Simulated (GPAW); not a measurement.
Runs of GPAW 26.7.0 on CuAu3. The structure is cubic, space group Pm-3m (No. 221). Conventional cell: a = 3.980 Å, b = 3.980 Å, c = 3.980 Å, α = 90.00°, β = 90.00°, γ = 90.00°. Au (site symmetry 4/mmm) is surrounded by 8 Au at 2.81 Å and 4 Cu at 2.81 Å. Cu (site symmetry m-3m) has 12 Au at 2.81 Å as nearest neighbours. 

```tsv
task	level	potentials or basis	cell	band path	band points	optimizer	fmax	max steps	gap on the mesh (eV)	pressure (GPa)	V0 of scaled cells (Å³/atom)	relaxed volume (Å³/atom)	B0 (GPa)
band structure	PBEsol	PAW data sets generated in the run's folder for this functional, pw	as given	GXMGRX,MR	60	-	-	-	-	1.8	-	-	-
relaxation of cell and atoms	PBEsol	PAW data sets generated in the run's folder for this functional, pw	relaxed	-	-	BFGS	0.02 eV/Å	60	none	0.0	-	15.92	-
relaxation of cell and atoms	PBEsol+D3(BJ)	PAW data sets generated in the run's folder for this functional, pw	relaxed	-	-	BFGS	0.02 eV/Å	60	none	0.2	-	15.38	-
equation of state	PBEsol	PAW data sets generated in the run's folder for this functional, pw	as given	-	-	-	-	-	-	-	15.93	-	172
relaxation of cell and atoms	PBEsol+D3	PAW data sets generated in the run's folder for this functional, pw	relaxed	-	-	BFGS	0.02 eV/Å	60	none	0.1	-	15.51	-
relaxation of cell and atoms	PBEsol+D3(BJ)+ATM	PAW data sets generated in the run's folder for this functional, pw	relaxed	-	-	BFGS	0.02 eV/Å	60	none	0.1	-	(a)	-
band structure	LDA	the program's PAW data sets (release 1.2.1) made for this functional, pw	as given	GXMGRX,MR	60	-	-	-	-	(c)	-	-	-
relaxation of cell and atoms	PBEsol+D4	PAW data sets generated in the run's folder for this functional, pw	relaxed	-	-	BFGS	0.02 eV/Å	60	none	0.0	-	(b)	-
equation of state	LDA	the program's PAW data sets (release 1.2.1) made for this functional, pw	as given	-	-	-	-	-	-	-	15.52	-	191
```

Alike in all rows: no spin polarisation; k mesh 7 × 7 × 7; cutoff (eV) 600; smearing fermi-dirac 0.05 eV.

Question: Fill in the values left out.

Answer: (a) 15.53; (b) 15.63; (c) -2.9.

Caveats: the real-space grid changes only in steps as the cell moves (some runs); pairwise dispersion overbinds metals, which lowers pressure and volume (some runs).

A k mesh can miss the band edges, and the runs leave out spin-orbit coupling on Au.

A gap of «none» marks a metal or a gap under the smearing width.

Not every run made on this cell is shown here.

Cost: 9 timed runs behind this (inputs of 4 atoms) took 97 s to 7.6 min of wall time each (median 1.8 min), on one thread of Arm Neoverse N1 or Arm Neoverse V2. Among them: PBEsol band structure, 97 s; LDA band structure, 97 s; PBEsol+D3 cell relaxation, 1.8 min; PBEsol+D4 cell relaxation, 1.8 min; PBEsol equation of state, 4 min; LDA equation of state, 7.6 min. Each time covers all that its run computed. The hosts were shared with other jobs, which can slow a run.
